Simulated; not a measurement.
Si under strains and displacements

These are results of DFT PBE, scalar-relativistic, plane waves, PAW, not measurements.

Plane waves to 420 eV, a k mesh through Γ of 20×20×20 on the computed 1-atom cell and Gaussian smearing (0.10 eV); no spin polarisation.

Reference cell:

```
CELL_PARAMETERS angstrom
-1.62691 1.62691 1.32033
1.62691 -1.62691 1.32033
1.62691 1.62691 -1.32033
ATOMIC_POSITIONS crystal
Si 0.00000 0.00000 0.00000
```

Each variant moves atoms of this cell by the vectors given, if any (Å), and then applies a symmetric strain (tensor components, Cartesian axes). The reference cell isn't relaxed at this level. Energies are per atom at zero smearing, counted from the lowest variant. Pressure is positive in compression.

1. strain (xx yy zz yz xz xy, %) 2.77 2.77 1.27 0.00 0.00 0.00
2. strain (xx yy zz yz xz xy, %) 0.74 0.74 6.74 0.00 0.00 0.00
3. strain (xx yy zz yz xz xy, %) -2.91 -2.91 0.09 0.00 0.00 0.00
4. strain (xx yy zz yz xz xy, %) -1.49 -1.49 0.01 0.00 0.00 0.00

```tsv
variant	ΔE (meV/atom)	P (GPa)	largest force (eV/Å)	gap on mesh (eV)	space group
1	0.0	-2.38	0.00	0	I4/mmm
2	12.2	-3.60	0.00	0	I4/mmm
3	?	?	?	?	?
4	16.8	6.93	0.00	0	I4/mmm
```

**Question.** Give the withheld rows.

**Answer.**
```
variant  ΔE (meV/atom) P (GPa) largest force (eV/Å) gap on mesh (eV) space group
      3           39.7    10.55                  0.00                 0       I4/mmm
```

This form isn't the element's structure at ambient conditions.

Run times: 4 timed runs behind this (PBE single point) needed 2.9 to 4 s of wall time each, on one thread (processor not recorded). The program was a development build.
